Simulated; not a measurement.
# K2HgO2: the band gap up the ladder of functionals

One table from this session's results is given with a row withheld; the runs are named, their logs left out.

Program: an electronic-structure code. PAW datasets, plane waves. No spin polarisation and no zero-point or thermal motion.

## The system as given

The cell was relaxed beforehand with r2SCAN.

It is tetragonal, I4/mmm (No. 139); a = 3.899 Å, c = 13.955 Å in the conventional setting, 21.22 Å³ an atom. Near K stand 5 O at 2.64–2.79 Å; near Hg stand 2 O at 1.97 Å; near O stand 1 Hg at 1.97 Å and 5 K at 2.64–2.79 Å.

Structure file:

Space group I4/mmm (No. 139). a = 3.899 Å, b = 3.899 Å, c = 13.955 Å, α = 90.00°, β = 90.00°, γ = 90.00°
```csv
atom,site,symmetry,x,y,z
K,4e,4mm,0.0000,0.0000,0.3302
Hg,2a,4/mmm,0.0000,0.0000,0.0000
O,4e,4mm,0.0000,0.0000,0.1410
```

Set-up of the first run:

The input, input.yaml:

```yaml
crystal:
  lattice:
    - [-1.949634363, 1.949634363, 6.9776035693]
    - [1.949634363, -1.949634363, 6.9776035693]
    - [1.949634363, 1.949634363, -6.9776035693]
  atoms:
    - { symbol: K, position: [0.3301506794, 0.3301506794, 0.0] }
    - { symbol: K, position: [0.6698493206, 0.6698493206, 0.0] }
    - { symbol: Hg, position: [0.0, 0.0, 0.0] }
    - { symbol: O, position: [0.1410412644, 0.1410412644, 0.0] }
    - { symbol: O, position: [0.8589587356, 0.8589587356, 0.0] }
kpoints:
  mp_grid: { grid: [10, 10, 10] }
  band_path:
    path:
      - [[0.0, 0.0, 0.0], [1.652375450291e-17, -1.652375450291e-17, 0.5], [0.25, 0.25, 0.25], [-3.500158069245e-17, 0.5, 3.500158069245e-17], [0.0, 0.0, 0.0], [0.5, 0.5, -0.5], [0.2695179305072, 0.7304820694928, -0.2695179305072]]
      - [[-0.2695179305072, 0.2695179305072, 0.2695179305072], [0.0, 0.0, 0.0]]
      - [[1.652375450291e-17, -1.652375450291e-17, 0.5], [-0.03903586101441, 0.03903586101441, 0.5]]
      - [[0.5, 0.5, -0.03903586101441], [0.5, 0.5, -0.5]]
    npoints: 10
hamiltonian:
  xc: pbe
scf:
  occupations: { method: fermi_dirac, width: 0.02 }
  n_extra_bands: 5
output:
  forces: true
  stress: true
  eigenvalues: true
```

Started as:

```
$ dft run input.yaml --threads 2 --pin off --max-ram 29491MiB --backend cpu --events-out ev --progress --plain --runs-dir out
```

Among the steps run: Band structure with PBE; r2SCAN at the same geometry; HSE06; PBE+SOC at the same geometry; PBE0 at the same geometry; Single point with LDA; Single point with DDH-PBE0.

One table of the session follows, with a row left open; its other results are not shown here.

| level | gap (eV) |
| --- | --- |
| PBE | 2.23 |
| r2SCAN | 2.49 |
| HSE06 | 3.42 |
| PBE+SOC | 2.15 |
| PBE0 | 4.15 |
| LDA | ? |
| DDH-PBE0 | 4.73 |

**Question.** Estimate the row for LDA.

The run gave: gap (eV): 2.12. In the column «gap (eV)» it is the lowest.

Meshes: PBE 10×10×10, r2SCAN 10×10×10, HSE06 6×6×6, PBE+SOC 10×10×10, PBE0 6×6×6, LDA 10×10×10, DDH-PBE0 6×6×6

In words: The gap runs from 2.12 eV (LDA) to 4.73 eV (DDH-PBE0). Against HSE06, PBE is short by 1.19 eV, at 65 % of it, and r2SCAN 73 %. PBE0 lies 0.73 eV above HSE06, which differs from it by screening the long-range exchange.

Caveats from the session: Warnings in the runs' records: stress exchange threshold loose, stress scf threshold loose.

Wall time of the runs with 5 atoms in the input, where recorded: LDA single point, 9.8 s; PBE band structure, 11 s; r2SCAN single point, 22 s. They ran on 2 threads (processor not recorded). Each time covers all that its run computed. The program was a development build.
